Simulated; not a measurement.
Runs of the program on MnIr. Symmetry: P4/mmm, No. 123, tetragonal system. The conventional cell has a = 2.726 Å, b = 2.726 Å, c = 3.643 Å, α = 90.00°, β = 90.00°, γ = 90.00°. Ir (site symmetry 4/mmm) has 8 Mn at 2.65 Å and 4 Ir at 2.73 Å as nearest neighbours. Mn (site symmetry 4/mmm) is surrounded by 8 Ir at 2.65 Å and 4 Mn at 2.73 Å.

```csv
task,spin,k mesh,gap on the mesh (eV),pressure (GPa),moment (μB)
single point,"collinear, ferromagnetic start",10 × 10 × 7,none,-20.2,1.56
single point,"collinear, random start",10 × 10 × 7,none,-20.2,1.56
single point,"collinear, ferrimagnetic start",10 × 10 × 7,none,-20.2,1.56
single point,off,10 × 10 × 7,none,-26.8,-
single point,"non-collinear, random start",7 × 7 × 5,none,(a),1.45
single point,"collinear, antiferromagnetic start",10 × 10 × 7,none,-20.2,1.56
```

Alike in all rows: level PBEsol; potentials or basis built-in PAW; cell as given; cutoff (eV) 420; smearing fermi-dirac 0.05 eV.

Problem. Estimate the missing entries.

Solution. (a) -21.5.

Caveats: the PAW data sets come from PBE, with cores solved anew for the run's functional, which leaves a small shift of forces and pressure; the starting moments weren't kept (some runs); the moment fell far below its start of 5.5 μB, so a state of higher moment may lie lower in energy (some runs).

A k mesh can miss the band edges, and the runs leave out spin-orbit coupling on Ir.

A gap of «none» marks a metal or a gap under the smearing width.

Run times: 6 timed runs behind this (PBEsol single point; inputs of 2 atoms) took 2.7 to 14 s of wall time each (median 11 s), on 2 threads of AMD EPYC 7R43 (Zen 3). Launch command: `dft run input.yaml --threads 2 --pin off --max-ram 5632MiB --backend cpu --events-out ev --progress --plain --runs-dir out`. The hosts were shared, so the times are rough. The program was a development build.
